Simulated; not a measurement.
The system is GaPt3.

```
CELL_PARAMETERS angstrom
3.90988 0.00000 0.00000
0.00000 3.90988 0.00000
0.00000 0.00000 3.90988
ATOMIC_POSITIONS crystal
Pt 0.50000 0.00000 0.50000
Pt 0.50000 0.50000 0.00000
Pt 0.00000 0.50000 0.50000
Ga 0.00000 0.00000 0.00000
```

The cell comes from a database or a generator and needn't be the stable form of this composition.

| Quantity | Value |
| --- | --- |
| Program | unnamed code |
| Task | single point |
| Functional | PBE |
| Potentials or basis | built-in PAW |
| Cutoff | 420 eV (not typed: the program's choice for these potentials) |
| k mesh | 7 × 7 × 7 |
| Occupations | fermi-dirac, width 0.05 eV |
| Spin | no spin polarisation |

On this cell: pressure 5.7 GPa; largest force zero by symmetry; band gap on the k mesh none (metal or under the smearing width).

The same run follows on a disturbed copy (atoms moved at random, drawn with an rms of 0.05 Å):

```xyz
4
Lattice="3.9099 0.0000 0.0000 0.0000 3.9099 0.0000 0.0000 0.0000 3.9099" Properties=species:S:1:pos:R:3 pbc="T T T"
Pt    1.9360    0.0215    2.0148
Pt    2.0120    1.9385    0.0077
Pt    0.0070    1.9806    1.9188
Ga   -0.0028    0.0375   -0.0254
```

Question: What does the disturbed cell give?

Answer: The energy (extrapolated to zero smearing) moves by +9.9 meV/atom; pressure 6.3 GPa; largest force 0.580 eV/Å; band gap on the k mesh none (metal or under the smearing width).

Forces in eV/Å, atoms in the order of the input:
```
Pt   0.092 -0.319 -0.460
Pt  -0.422  0.381  0.116
Pt   0.228  0.091  0.196
Ga   0.102 -0.153  0.148
```

Stress tensor (GPa, compression positive):
```
6.32 0.00 0.51
0.00 6.23 0.44
0.51 0.44 6.40
```

Cost: of two timed runs behind this (PBE single point; inputs of 4 atoms), the shorter took 2.2 s of wall time and the longer 26 s, on 2 threads of Intel Xeon Platinum 8259CL (Skylake/Cascade Lake). Launch command: `dft run input.yaml --threads 2 --pin off --max-ram 5120MiB --backend cpu --events-out ev --progress --plain --runs-dir out`. The hosts were shared, and the program was a development build.
